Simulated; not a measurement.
## ScAg under changes of volume

One of the cells (19.861 Å³/atom); the others are scaled copies at fixed shape and fractional positions:

```
Ag Sc
1.0
     3.41200    0.00000    0.00000
     0.00000    3.41200    0.00000
     0.00000    0.00000    3.41200
Ag Sc
1 1
Cartesian
  0.0000 0.0000 0.0000
  1.7060 1.7060 1.7060
```

```yaml
Program: an electronic-structure code
Functional: PBE
Potentials_or_basis: built-in PAW
Cutoff: "420 eV (not typed: the program's choice for these potentials)"
k_mesh: 8 × 8 × 8
Occupations: fermi-dirac, width 0.05 eV
Spin: no spin polarisation
```

```csv
volume (Å³/atom),energy over the lowest point (meV/atom),pressure (GPa)
18.669,?,?
19.066,20.41,5.8
19.464,8.84,3.7
19.861,2.21,1.8
20.258,0.00,0.1
20.655,1.77,-1.4
21.052,7.10,-2.8
```

Q: What does the run at 18.669 Å³/atom give?

A: Energy over the lowest point 37.49 meV/atom; pressure 8.1 GPa.

Worked out: A Birch-Murnaghan fit of order 3 (a polynomial in V^(-2/3)) to the other rows has its minimum at 20.27 Å³/atom with B0 = V·E''(V) = 81 GPa and B' = 4.4. It gives 37.43 meV/atom at 18.669 Å³/atom, against the run's 37.49, and -dE/dV = 8.1 GPa, against 8.1.

Energies are extrapolated to zero smearing.

Timing: 7 timed runs behind this (PBE single point; inputs of 2 atoms) took 0.9 to 1.3 s of wall time each (median 0.97 s), on 2 threads of Intel Xeon Platinum 8259CL (Skylake/Cascade Lake). Launch command: `dft run input.yaml --threads 2 --pin off --max-ram 5120MiB --backend cpu --events-out ev --progress --plain --runs-dir out`. The hosts were shared, and the program was a development build.
